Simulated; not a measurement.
# CaMoO4 (I4_1/a): the equilibrium volume, part 2 of 2

Aim: the volume at which the pressure of CaMoO4 (I4_1/a) vanishes.

DFT PBE, scalar-relativistic, plane waves, PAW.

## (3) Relaxing cell and atoms

input.yaml

```yaml
crystal:
  lattice:
    - [-2.6149216413, 2.6149216413, 5.6892469488]
    - [2.6149216413, -2.6149216413, 5.6892469488]
    - [2.6149216413, 2.6149216413, -5.6892469488]
  atoms:
    - { symbol: Ca, position: [0.5, 0.5, 0.0] }
    - { symbol: Ca, position: [0.25, 0.75, 0.5] }
    - { symbol: Mo, position: [0.0, 0.0, 0.0] }
    - { symbol: Mo, position: [0.75, 0.25, 0.5] }
    - { symbol: O, position: [0.15658977, 0.76446764, 0.09137535] }
    - { symbol: O, position: [0.81521442, 0.40658977, 0.89212213] }
    - { symbol: O, position: [0.51446764, 0.92309229, 0.10787787] }
    - { symbol: O, position: [0.67309229, 0.06521442, 0.90862465] }
    - { symbol: O, position: [0.07690771, 0.18478558, 0.59137535] }
    - { symbol: O, position: [0.23553236, 0.32690771, 0.39212213] }
    - { symbol: O, position: [0.59341023, 0.48553236, 0.40862465] }
    - { symbol: O, position: [0.93478558, 0.84341023, 0.60787787] }
basis:
  ecutwfc: 420
kpoints:
  mp_grid: { grid: [6, 6, 6] }
hamiltonian:
  xc: pbe
scf:
  occupations: { method: gaussian, width: 0.02 }
output:
  forces: true
  stress: true
  eigenvalues: true
relax:
  adjacent_minimum: "off"
  f_tol: 0.005
  max_steps: 80
  cell: { stress_tol: 0.05 }
```

Launch:

```console
$ dft run input.yaml --threads 8 --pin off --max-ram 14336MiB --backend cpu --events-out ev --progress --plain --runs-dir out
```

Standard output:

```text
Warning: RAYON_NUM_THREADS=8 ignored (pool sized by the plan → 8); use --threads N
Engine: dft, aarch64-unknown-linux-gnu
Pseudopotentials: kind: paw
Pseudopotential: Ca, paw, valence charge 10, recommended cutoff 420 eV (normal), Ca.paw
Pseudopotential: Mo, paw, valence charge 14, recommended cutoff 420 eV (normal), Mo.paw
Pseudopotential: O, paw, valence charge 6, recommended cutoff 420 eV (normal), O.paw
Functional definition: PBE
  parameter kappa = 0.804
  parameter beta = 0.06672455060314922
  exchange = pbe_x(kappa = kappa, mu = beta*pi^2/3)
  correlation = pbe_c(beta = beta)
Crystal: 12 atoms, lattice volume = 155.608 Å³
Basis set: ecut = 420 eV, 3043 PW (Γ), exchange–correlation on 96×96×96 points (8 copies of the dense FFT grid, shifted against one another)
Bands: 60, of which v1, the nominal top of the filled ones, is band 48 counted from 1 (47 counted from 0)
Symmetry: 8 space group operations
Space group: I41/a (ITA 88), of the structure as read, at distance tolerance 5.4e-5 Å
k-points: 36 of 216
Non-local potential: Ca, projectors of the file, l = 0: 3, l = 1: 2, l = 2: 2
Non-local potential: Mo, projectors of the file, l = 0: 3, l = 1: 2, l = 2: 2, l = 3: 1
Non-local potential: O, projectors of the file, l = 0: 2, l = 1: 2, l = 2: 1
PAW form: soft (Blöchl's): semilocal exchange-correlation on the pseudo side does not see the compensation charge
PAW one-centre angular grid: Ca, 110 points (default); XC on 64 Gauss nodes
PAW one-centre angular grid: Mo, 590 points (default); XC on 64 Gauss nodes
PAW one-centre angular grid: O, 110 points (default); XC on 64 Gauss nodes
Initial density: superposition of atomic densities (neutral atoms: chi_scale 0, normalization atom), corrected by the library's trained network
Initial wavefunctions: pseudopotential atomic-orbital guess
Functional: x = pbe(κ = 0.804, μ = 0.2195149727645171), c = pbe(β = 0.06672455060314922)
SCF iter   1: F=—  HF=-18096.055537 eV  |F-HF|=—  |Δ(HF+E_count)|=         —  Δρ=1.25e-3  dr2=7.19e-4  ethr=1.77e-3  ⟨swp⟩=7.6  Hψ=9082  notcnv=0  defer=3
preconditioner: auto → Resta (q_TF=auto, 2.517 Å⁻¹)  ε∞=4.8  [insulator: Δε(μ)=3.444 eV  Ē_g=13.394 eV  σ=0.020 eV  W_gap=1.00  n_scr=36 (ndim 8)  ℏωp=26.0 eV  f_vac=0.041  D(μ)=0.00/eV (n_scr^D=0)  ε∞_Penn≈4.8]
SCF iter   2: F=—  HF=-18096.057557 eV  |F-HF|=—  |Δ(HF+E_count)|=   2.02e-3  Δρ=6.82e-4  dr2=2.17e-4  ethr=7.49e-7  ⟨swp⟩=2.3  Hψ=4369  notcnv=0  defer=151
SCF iter   3: F=—  HF=-18096.058240 eV  |F-HF|=—  |Δ(HF+E_count)|=   6.83e-4  Δρ=3.53e-4  dr2=1.93e-4  ethr=2.26e-7  ⟨swp⟩=2.0  Hψ=3056  notcnv=0  defer=151
SCF iter   4: F=—  HF=-18096.058259 eV  |F-HF|=—  |Δ(HF+E_count)|=   1.94e-5  Δρ=5.59e-5  dr2=3.22e-6  ethr=2.01e-7  ⟨swp⟩=2.0  Hψ=2457  notcnv=0  defer=151
SCF iter   5: F=—  HF=-18096.058187 eV  |F-HF|=—  |Δ(HF+E_count)|=   7.16e-5  Δρ=2.46e-5  dr2=8.01e-7  ethr=3.36e-9  ⟨swp⟩=2.0  Hψ=2629  notcnv=0  defer=151
SCF iter   6: F=-18096.058189 eV  HF=-18096.058189 eV  |F-HF|=5.73e-8  |Δ(HF+E_count)|=   1.41e-6  Δρ=5.74e-6  dr2=4.37e-8  ethr=1.04e-10  ⟨swp⟩=9.6  Hψ=10546  notcnv=0
SCF 1 converged in 6 iterations: F = -18096.058189 eV  dr2 = 4.37e-8
relax step   1: F+E_penalty+E_count = -18096.05818885 eV  Δ(F+E_penalty+E_count) = +0.000e0 eV  max|allowed force component| = 2.818e-1 eV/Å  Δτ_max = 0.0000 Å  P = +4.296 GPa  Ω = 155.608 Å³  (6 SCF iters, dr2 threshold 1.00e-7 eV, accepted)
Crystal: 12 atoms, lattice volume = 162.016 Å³
Basis set: ecut = 420 eV, 3171 PW (Γ), exchange–correlation on 96×96×96 points (8 copies of the dense FFT grid, shifted against one another)
Initial density: handed on by an earlier stage of this run
Initial wavefunctions: those handed on with the density
iter 1 solved again at ethr=2.21e-4 eV; its pass at ethr=3.10e-3 eV (dr2=2.12e-1 eV) is discarded
SCF iter   1: F=—  HF=-18096.131884 eV  |F-HF|=—  |Δ(HF+E_count)|=         —  Δρ=9.13e-3  dr2=2.15e-1  ethr=2.21e-4  ⟨swp⟩=2.4  Hψ=8894  notcnv=0
preconditioner: auto → Resta (q_TF=auto, 2.500 Å⁻¹)  ε∞=4.7  [insulator: Δε(μ)=3.275 eV  Ē_g=13.165 eV  σ=0.020 eV  W_gap=1.00  n_scr=36 (ndim 8)  ℏωp=25.4 eV  f_vac=0.051  D(μ)=0.00/eV (n_scr^D=0)  ε∞_Penn≈4.7]
SCF iter   2: F=—  HF=-18096.103934 eV  |F-HF|=—  |Δ(HF+E_count)|=   2.80e-2  Δρ=5.76e-3  dr2=5.26e-2  ethr=2.21e-4  ⟨swp⟩=3.0  Hψ=3606  notcnv=0
SCF iter   3: F=—  HF=-18096.095077 eV  |F-HF|=—  |Δ(HF+E_count)|=   8.86e-3  Δρ=1.99e-3  dr2=9.24e-3  ethr=5.48e-5  ⟨swp⟩=2.2  Hψ=3458  notcnv=0
SCF iter   4: F=—  HF=-18096.093052 eV  |F-HF|=—  |Δ(HF+E_count)|=   2.02e-3  Δρ=3.94e-4  dr2=4.60e-4  ethr=9.63e-6  ⟨swp⟩=4.1  Hψ=4290  notcnv=0
SCF iter   5: F=—  HF=-18096.093025 eV  |F-HF|=—  |Δ(HF+E_count)|=   2.76e-5  Δρ=1.12e-4  dr2=2.74e-5  ethr=4.79e-7  ⟨swp⟩=2.0  Hψ=2997  notcnv=0
SCF iter   6: F=—  HF=-18096.093045 eV  |F-HF|=—  |Δ(HF+E_count)|=   2.02e-5  Δρ=3.68e-5  dr2=2.42e-6  ethr=2.86e-8  ⟨swp⟩=2.0  Hψ=3064  notcnv=0
SCF iter   7: F=-18096.093048 eV  HF=-18096.093048 eV  |F-HF|=1.82e-7  |Δ(HF+E_count)|=   3.30e-6  Δρ=6.81e-6  dr2=8.95e-8  ethr=1.25e-9  ⟨swp⟩=8.3  Hψ=9805  notcnv=0
SCF 2 converged in 7 iterations: F = -18096.093048 eV  dr2 = 8.95e-8
relax step   2: F+E_penalty+E_count = -18096.09304835 eV  Δ(F+E_penalty+E_count) = -3.486e-2 eV  max|allowed force component| = 2.590e-2 eV/Å  Δτ_max = 0.0397 Å  P = -0.432 GPa  Ω = 162.016 Å³  energy of the carried Pulay correction = -2.357e-2 eV  (7 SCF iters, dr2 threshold 1.20e-6 eV, accepted)
Crystal: 12 atoms, lattice volume = 161.142 Å³
Basis set: ecut = 420 eV, 3155 PW (Γ), exchange–correlation on 96×96×96 points (8 copies of the dense FFT grid, shifted against one another)
iter 1 solved again at ethr=5.74e-6 eV; its pass at ethr=3.10e-3 eV (dr2=5.51e-3 eV) is discarded
SCF iter   1: F=—  HF=-18096.099733 eV  |F-HF|=—  |Δ(HF+E_count)|=         —  Δρ=1.56e-3  dr2=5.37e-3  ethr=5.74e-6  ⟨swp⟩=3.4  Hψ=8402  notcnv=0
preconditioner: auto → Resta (q_TF=auto, 2.503 Å⁻¹)  ε∞=4.7  [insulator: Δε(μ)=3.412 eV  Ē_g=13.273 eV  σ=0.020 eV  W_gap=1.00  n_scr=36 (ndim 8)  ℏωp=25.5 eV  f_vac=0.044  D(μ)=0.00/eV (n_scr^D=0)  ε∞_Penn≈4.7]
SCF iter   2: F=—  HF=-18096.099064 eV  |F-HF|=—  |Δ(HF+E_count)|=   6.69e-4  Δρ=9.79e-4  dr2=1.34e-3  ethr=5.59e-6  ⟨swp⟩=2.0  Hψ=3381  notcnv=0
SCF iter   3: F=—  HF=-18096.098874 eV  |F-HF|=—  |Δ(HF+E_count)|=   1.89e-4  Δρ=4.54e-4  dr2=3.27e-4  ethr=1.40e-6  ⟨swp⟩=2.0  Hψ=2693  notcnv=0
SCF iter   4: F=—  HF=-18096.098767 eV  |F-HF|=—  |Δ(HF+E_count)|=   1.07e-4  Δρ=1.22e-4  dr2=2.88e-5  ethr=3.41e-7  ⟨swp⟩=2.0  Hψ=3050  notcnv=0
SCF iter   5: F=—  HF=-18096.098766 eV  |F-HF|=—  |Δ(HF+E_count)|=   5.75e-7  Δρ=2.31e-5  dr2=1.26e-6  ethr=3.00e-8  ⟨swp⟩=2.9  Hψ=3731  notcnv=0
SCF iter   6: F=-18096.098767 eV  HF=-18096.098767 eV  |F-HF|=5.53e-8  |Δ(HF+E_count)|=   8.27e-7  Δρ=4.65e-6  dr2=4.24e-8  ethr=6.86e-10  ⟨swp⟩=7.7  Hψ=9380  notcnv=0
SCF 3 converged in 6 iterations: F = -18096.098767 eV  dr2 = 4.24e-8
relax step   3: F+E_penalty+E_count = -18096.09876720 eV  Δ(F+E_penalty+E_count) = -5.719e-3 eV  max|allowed force component| = 1.663e-2 eV/Å  Δτ_max = 0.0137 Å  P = -0.012 GPa  Ω = 161.142 Å³  energy of the carried Pulay correction = -2.041e-2 eV  (6 SCF iters, dr2 threshold 6.58e-7 eV, accepted)
[... 10 lines left out ...]
relax step   4: F+E_penalty+E_count = -18096.09934995 eV  Δ(F+E_penalty+E_count) = -5.827e-4 eV  max|allowed force component| = 2.999e-3 eV/Å  Δτ_max = 0.0020 Å  P = +0.025 GPa  Ω = 161.006 Å³  energy of the carried Pulay correction = -1.992e-2 eV  (6 SCF iters, dr2 threshold 1.73e-8 eV, accepted)
[... 10 lines left out ...]
relax step   5: F+E_penalty+E_count = -18096.12380862 eV  Δ(F+E_penalty+E_count) = -2.446e-2 eV  max|allowed force component| = 3.157e-3 eV/Å  Δτ_max = 0.0000 Å  P = +0.290 GPa  Ω = 161.006 Å³  stress off target by 3.24e-1 GPa  SCF on the basis re-selected at this cell (its energy is not comparable with the rows above)  (6 SCF iters)
[... 11 lines left out ...]
relax step   6: F+E_penalty+E_count = -18096.12233457 eV  Δ(F+E_penalty+E_count) = +1.474e-3 eV  max|allowed force component| = 2.523e-3 eV/Å  Δτ_max = 0.0024 Å  P = +0.029 GPa  Ω = 161.547 Å³  energy of the carried Pulay correction = -1.991e-3 eV  (6 SCF iters, dr2 threshold 2.63e-7 eV, accepted)
[... 11 lines left out ...]
relax step   7: F+E_penalty+E_count = -18096.12216045 eV  Δ(F+E_penalty+E_count) = +1.741e-4 eV  max|allowed force component| = 1.602e-3 eV/Å  Δτ_max = 0.0004 Å  P = +0.000 GPa  Ω = 161.598 Å³  energy of the carried Pulay correction = -2.180e-3 eV  (7 SCF iters, accepted)
iter 1 solved again at ethr=1.64e-7 eV; its pass at ethr=3.10e-3 eV (dr2=1.58e-4 eV) is discarded
SCF iter   1: F=—  HF=-18096.124226 eV  |F-HF|=—  |Δ(HF+E_count)|=         —  Δρ=5.63e-5  dr2=2.68e-7  ethr=1.64e-7  ⟨swp⟩=3.3  Hψ=14708  notcnv=0
preconditioner: auto → Resta (q_TF=auto, 2.501 Å⁻¹)  ε∞=4.7  [insulator: Δε(μ)=3.393 eV  Ē_g=13.252 eV  σ=0.020 eV  W_gap=1.00  n_scr=36 (ndim 8)  ℏωp=25.5 eV  f_vac=0.045  D(μ)=0.00/eV (n_scr^D=0)  ε∞_Penn≈4.7]
SCF iter   2: F=—  HF=-18096.124087 eV  |F-HF|=—  |Δ(HF+E_count)|=   1.40e-4  Δρ=2.83e-5  dr2=1.03e-7  ethr=2.80e-10  ⟨swp⟩=2.0  Hψ=3837  notcnv=0
SCF iter   3: F=—  HF=-18096.124103 eV  |F-HF|=—  |Δ(HF+E_count)|=   1.60e-5  Δρ=1.21e-5  dr2=2.81e-8  ethr=1.07e-10  ⟨swp⟩=2.0  Hψ=2722  notcnv=0
SCF iter   4: F=—  HF=-18096.124106 eV  |F-HF|=—  |Δ(HF+E_count)|=   3.18e-6  Δρ=1.24e-6  dr2=3.26e-10  ethr=2.93e-11  ⟨swp⟩=2.0  Hψ=2874  notcnv=0
SCF iter   5: F=-18096.124106 eV  HF=-18096.124106 eV  |F-HF|=4.95e-10  |Δ(HF+E_count)|=   2.36e-8  Δρ=1.78e-7  dr2=1.10e-11  ethr=1.00e-12  ⟨swp⟩=5.8  Hψ=7813  notcnv=0
SCF 8 converged in 5 iterations: F = -18096.124106 eV  dr2 = 1.10e-11
relax step   8: F+E_penalty+E_count = -18096.12410604 eV  Δ(F+E_penalty+E_count) = -1.946e-3 eV  max|allowed force component| = 1.571e-3 eV/Å  Δτ_max = 0.0000 Å  P = +0.011 GPa  Ω = 161.598 Å³  stress off target by 2.37e-2 GPa  SCF on the basis re-selected at this cell (its energy is not comparable with the rows above)  (5 SCF iters)
basis re-selected at this cell: Δ(F+E_penalty+E_count) = -1.946e-3 eV, ΔP = +0.010 GPa vs the last step (what re-selecting the basis moved, of the pressure what is left beyond the Pulay correction that the steps carried, after the strain that the cell walked since its last selection, with what the two solves' SCF thresholds leave and, on support functions, any second-order correction that the steps lacked; it is no measure of the basis error at this ecutwfc). This SCF's stress stands 2.37e-2 GPa from its target on what of the cell is left free (relax.cell.stress_tol is 5.00e-2 GPa) and its largest allowed force component is 1.57e-3 eV/Å (relax.f_tol is 5.00e-3 eV/Å): within both
SCF converged after 5 iterations
Free energy (F): -18096.124106 eV
Harris-Foulkes:  -18096.124106 eV  (|F-HF|=4.95e-10)
Internal energy: -18096.124106 eV  (E = F + TS)
E sigma→0 (E₀):  -18096.124106 eV
Fermi energy:    8.229424 eV
--- Per-component energies (eV) ---
  E_band       = -781.154203
  E_kinetic    = 2829.006068
  E_local      = -6962.993879  (includes V_loc(G=0)·N_el)
  E_nonlocal   = 790.776103
  E_hartree    = 2405.227549
  E_xc         = -1229.730679
  E_vxc        = -1550.199904  (∫ρ·V_xc dr)
  E_paw        = -9380.172016  (= ΣΔE_a)
  E_vpaw       = -698.217693  (= ΣTr[D̂ρ^β])
  E_aug_tail   = 0.019860  (compensation charges beyond the density's cutoff)
  E_ewald      = -6548.257111
  E_smearing   = -0.000000  (= −TS)
  E_closure    = 0.000000  (closes the sum)
  Σ components = -18096.124106   (vs F -18096.124106, Δ=0.00e0)
--- Forces (eV/Å), atoms counted from 1 ---
  atom   1  Ca     0.00000000     0.00000000     0.00000000
  atom   2  Ca     0.00000000     0.00000000     0.00000000
  atom   3  Mo     0.00000000     0.00000000     0.00000000
  atom   4  Mo     0.00000000     0.00000000     0.00000000
  atom   5  O     -0.00132107     0.00009030     0.00157072
  atom   6  O      0.00009030     0.00132107     0.00157072
  atom   7  O     -0.00009030    -0.00132107     0.00157072
  atom   8  O      0.00132107    -0.00009030     0.00157072
  atom   9  O     -0.00132107     0.00009030    -0.00157072
  atom  10  O      0.00009030     0.00132107    -0.00157072
  atom  11  O      0.00132107    -0.00009030    -0.00157072
  atom  12  O     -0.00009030    -0.00132107    -0.00157072
  max |Σ_I F_I| component: 1.30e-18 eV/Å
--- Stress (GPa, compression-positive) ---
        0.004318      -0.000000       0.000000
        0.000000       0.004318       0.000000
       -0.000000       0.000000       0.023732
  P = ⅓ Tr σ = 0.0108 GPa (0.108 kbar)
--- Band table (eV; the first three rows and the last of 36) ---
  k-point 0: bands = ["-54.3438", "-54.3420", "-31.3335", "-31.3209", "-28.6276", "-28.6276", "-28.6214", "-28.6214", "-28.6059", "-28.5777", "-12.5634", "-12.4506", "-12.4506", "-12.4434", "-12.4434", "-12.3110", "-10.3516", "-9.4521", "-9.4394", "-9.3915", "-9.3266", "-9.3266", "-9.1948", "-9.1948", "2.0464", "2.3933", "2.3933", "2.4352", "2.4985", "2.8188", "3.3753", "3.4242", "3.4242", "3.4681", "3.9122", "4.1351", "4.8076", "4.8076", "4.8873", "5.2991", "5.4258", "5.4258", "5.4448", "5.4448", "5.8617", "6.2351", "6.5330", "6.5330", "9.9257", "10.3472", "10.6641", "10.6682", "12.0226", "12.0226", "12.4760", "12.4760", "12.5702", "12.6177", "13.1236", "13.7463"]
  k-point 1: bands = ["-54.3436", "-54.3421", "-31.3327", "-31.3217", "-28.6278", "-28.6272", "-28.6232", "-28.6218", "-28.6027", "-28.5790", "-12.5667", "-12.4701", "-12.4637", "-12.4555", "-12.4243", "-12.3096", "-10.2060", "-9.5080", "-9.4284", "-9.4037", "-9.3922", "-9.2818", "-9.2393", "-9.1993", "2.0996", "2.2325", "2.3810", "2.6147", "2.7059", "2.8857", "3.0984", "3.3066", "3.3985", "3.5714", "4.0368", "4.1645", "4.6192", "4.8454", "4.8486", "5.2896", "5.4090", "5.4676", "5.4854", "5.5456", "5.9636", "6.1814", "6.2930", "6.4546", "10.0428", "10.4267", "10.5929", "10.7573", "11.9698", "12.0344", "12.2616", "12.3442", "12.6997", "13.0848", "13.2144", "13.9113"]
  k-point 2: bands = ["-54.3433", "-54.3424", "-31.3304", "-31.3239", "-28.6281", "-28.6263", "-28.6261", "-28.6231", "-28.5960", "-28.5829", "-12.5624", "-12.5079", "-12.4755", "-12.4571", "-12.3837", "-12.3169", "-9.9201", "-9.6718", "-9.5606", "-9.4063", "-9.4050", "-9.2732", "-9.2220", "-9.2105", "2.1493", "2.3448", "2.3771", "2.5904", "2.8004", "2.8872", "3.1313", "3.3285", "3.4530", "3.5539", "3.9093", "4.3719", "4.7009", "4.7767", "4.8248", "5.1723", "5.3795", "5.4336", "5.5570", "5.7255", "5.7989", "6.0514", "6.1523", "6.2783", "10.1780", "10.3943", "10.6058", "10.8135", "11.7434", "11.9655", "12.2163", "12.5076", "12.7645", "13.0047", "13.8699", "14.0428"]
  k-point 35: bands = ["-54.3429", "-54.3429", "-31.3272", "-31.3272", "-28.6326", "-28.6326", "-28.6164", "-28.6164", "-28.5917", "-28.5917", "-12.5348", "-12.5348", "-12.4631", "-12.4631", "-12.3526", "-12.3526", "-9.8765", "-9.8765", "-9.4250", "-9.4250", "-9.3692", "-9.3692", "-9.1598", "-9.1598", "2.2640", "2.2640", "2.5990", "2.5990", "2.7213", "2.7213", "3.1293", "3.1293", "3.2698", "3.2698", "4.4771", "4.4771", "4.6429", "4.6429", "4.6879", "4.6879", "5.1377", "5.1377", "6.0389", "6.0389", "6.1323", "6.1323", "6.4621", "6.4621", "10.1424", "10.1424", "10.4067", "10.4067", "11.8518", "11.8518", "12.7412", "12.7412", "12.9640", "12.9640", "13.8404", "13.8404"]
--- Relaxed structure (6 steps of the walk, 6 accepted, 2 SCFs on fresh bases) ---
  F+E_penalty+E_count = -18096.12410604 eV   max|allowed force component| = 1.571e-3 eV/Å   (the final SCF, on the basis selected at the relaxed cell)
  cell:  # Å, volume = 161.5979 Å³
    - [-2.642553099444966, 2.642553099444966, 5.785330363135297]
    - [2.642553099444966, -2.642553099444966, 5.785330363135297]
    - [2.642553099444966, 2.642553099444966, -5.785330363135297]
  atoms:
    - { symbol: Ca, position: [0.5, 0.5, -6.024965555410542e-20] }
    - { symbol: Ca, position: [0.25000000000000006, 0.7499999999999999, 0.49999999999999994] }
    - { symbol: Mo, position: [1.3566340527513856e-19, 6.850339496214039e-20, -6.024965555410432e-20] }
    - { symbol: Mo, position: [0.7499999999999999, 0.25000000000000006, 0.49999999999999994] }
    - { symbol: O, position: [0.15974416510962713, 0.770376392085939, 0.09780230184814659] }
    - { symbol: O, position: [0.8119418632614807, 0.4097441651096272, 0.8893677730236881] }
    - { symbol: O, position: [0.5203763920859391, 0.9225740902377924, 0.11063222697631195] }
    - { symbol: O, position: [0.6725740902377926, 0.061941863261480545, 0.9021976981518534] }
    - { symbol: O, position: [0.07742590976220748, 0.18805813673851948, 0.5978023018481465] }
    - { symbol: O, position: [0.2296236079140609, 0.3274259097622076, 0.3893677730236881] }
    - { symbol: O, position: [0.5902558348903728, 0.4796236079140609, 0.40219769815185336] }
    - { symbol: O, position: [0.9380581367385195, 0.8402558348903729, 0.6106322269763119] }
```

Run time: 28 s. Hardware: 8 threads of Arm Neoverse V1, shared host; peak memory 0.92 GiB.

How the relaxation went:

```tsv
step	energy from step 1 (meV/atom)	largest force component (eV/Å)	pressure (GPa)	volume (Å³/atom)
1	0.0	0.282	4.30	12.967
2	-2.9	0.026	-0.43	13.501
3	-3.4	0.017	-0.01	13.428
4	-3.4	0.003	0.03	13.417
5	-5.5	0.003	0.29	13.417
6	-5.3	0.003	0.03	13.462
7	-5.3	0.002	0.00	13.466
8	-5.5	0.002	0.01	13.466
```

Step 1 is the start. Step 5 repeats a cell on a basis chosen anew, so the energy can jump there without a move. Step 8 repeats the geometry before it on a plane-wave basis chosen anew for the final cell, which shifts the energy by -0.2 meV/atom. The run keeps the 8 symmetry operations that it found, so it can't reach a distortion that breaks them.

Read off: volume 13.466 Å³/atom, pressure 0.01 GPa, gap on the mesh 3.39 eV.

## (4) The cell, before and after

How the cell compares, before and after:

| cell as typed | before | after | change |
| --- | --- | --- | --- |
| a (Å) | 6.786 | 6.887 | +1.5 % |
| b (Å) | 6.786 | 6.887 | +1.5 % |
| c (Å) | 6.786 | 6.887 | +1.5 % |
| α (°) | 134.67 | 134.88 | +0.21° |
| β (°) | 134.67 | 134.88 | +0.21° |
| γ (°) | 66.05 | 65.72 | -0.33° |
| volume (Å³/atom) | 12.967 | 13.466 | +3.8 % |
| shortest distance (Å) | 1.776 | 1.787 | +0.6 % |
| space group | I4_1/a | I4_1/a | same |

## (5) Summary of results

This closing draws on all 2 parts. Changes of volume or cell count from the first structure of part 1.

| quantity | value |
| --- | --- |
| volume | 13.466 Å³/atom |
| pressure | 0.01 GPa |
| conventional cell | a = 5.285 Å, b = 5.285 Å, c = 11.571 Å, α = 90.00°, β = 90.00°, γ = 90.00° |
| gap on the mesh | 3.39 eV |

In words: Over the 2 runs shown the cell moved from 12.97 to 13.47 Å³/atom, a change of +3.8 %, where the pressure is zero within 0.01 GPa.

The gaps are Kohn-Sham values of a semilocal functional, not quasiparticle or optical gaps. Such gaps usually fall short of the measured ones.
